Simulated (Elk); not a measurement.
# Polar Kerr spectrum of GdTl (Pm-3m)

```xyz
2
Lattice="3.8136 0.0000 0.0000 0.0000 3.8136 0.0000 0.0000 0.0000 3.8136" Properties=species:S:1:pos:R:3 pbc="T T T"
Gd    0.0000    0.0000    0.0000
Tl    1.9068    1.9068    1.9068
```

The source of the geometry is a structure from the Materials Project; atoms and cell stay fixed.

Functional, mesh and filling: LDA, 7×7×7 k mesh, Fermi–Dirac smearing of 0.08 eV. Elk is version 11.2.3 with local patches, all-electron APW+lo. Site moments are integrated in spheres about the atoms. Seed fields start moments on Gd1↑.

Spin–orbit coupling is on, with moments along z. The ground state is converged again, to looser thresholds, on a 10×10×10 mesh, where the moments are read and the optical conductivity of independent particles is summed with a Lorentzian width of 0.4 eV and a Drude term of the same width. θ + iε = −σxy/(σxx √(1 + 4πiσxx/ω)) for light along z, polarised along x, and the spin magnetisation along +z, which has the majority spins' angular momentum along −z.

```tsv
ħω (eV)	rotation θ (°)	ellipticity ε (°)	Re σxx (10¹⁵ s⁻¹)	ω Im σxy (10³⁰ s⁻²)
0.40	-0.049	+0.031	5.13	+0.021
0.60	-0.092	-0.003	4.64	+0.052
0.80	-0.087	-0.071	4.60	+0.077
1.00	-0.025	-0.109	4.71	+0.063
1.20	+0.032	-0.087	4.83	+0.016
1.40	+0.054	-0.044	4.93	-0.026
1.60	+0.042	+0.003	4.91	-0.043
1.80	-0.015	+0.020	4.84	+0.007
2.00	-0.064	-0.024	4.73	+0.081
2.20	-0.069	-0.107	4.53	+0.111
2.39	+0.003	-0.190	4.33	+0.040
2.59	+0.139	-0.206	4.16	-0.124
2.79	+0.264	-0.105	4.02	-0.296
2.99	+0.268	+0.044	3.85	-0.319
3.19	+0.201	+0.116	3.66	-0.238
3.39	+0.171	+0.131	3.50	-0.198
3.59	+0.180	+0.182	3.38	-0.207
3.79	+0.139	+0.277	3.35	-0.183
3.99	+0.046	+0.333	3.42	-0.112
4.19	-0.048	+0.363	3.50	-0.022
4.39	-0.158	+0.378	3.57	+0.107
4.59	-0.298	+0.363	3.63	+0.300
4.79	-0.444	+0.276	3.73	+0.554
4.99	-0.551	+0.131	3.80	+0.810
5.19	-0.603	-0.060	3.72	+0.949
5.39	-0.558	-0.268	3.48	+0.809
5.59	-0.423	-0.420	3.14	+0.446
5.79	-0.257	-0.469	2.79	+0.104
5.99	-0.150	-0.444	2.46	-0.061
6.19	-0.092	-0.428	2.22	-0.115
6.39	-0.043	-0.406	2.08	-0.129
6.59	-0.052	-0.390	2.03	-0.086
6.78	-0.077	-0.462	2.05	-0.057
6.98	-0.005	-0.614	2.09	-0.129
```

Problem. What spin and orbital moments go with this spectrum?

Solution. Site moments (μB): Gd1 6.87, Tl2 -0.01. Cell moment 7.05 μB. Orbital moments in the spheres (μB, signed like the spin moments): Gd1 +0.359, Tl2 +0.003.

Elk makes no search for lower states. An unnamed-code run of the same cell ends with similar spin moments, but no second code checked the orbital moments or the optical spectrum, which moves with the basis, the empty states and the mesh. Without U a semilocal functional puts the f levels too near the Fermi level, which can change moments and the order of magnetic states; site and cell moments are spin moments. With open f shells a run can end in a state that isn't the lowest. Elk adds the coupling by second variation, which makes splittings of heavy p states low. The magnetic state is the one that this cell and start allow. It needn't be the compound's measured order, which may need a larger cell or be absent.

Run time: the Elk run behind this (2 atoms in its input) took 3.1 min (wall time) on 2 threads of AMD EPYC 7R43 (Zen 3). Launch command: `OMP_NUM_THREADS=2 elk`. The host was shared with other jobs.
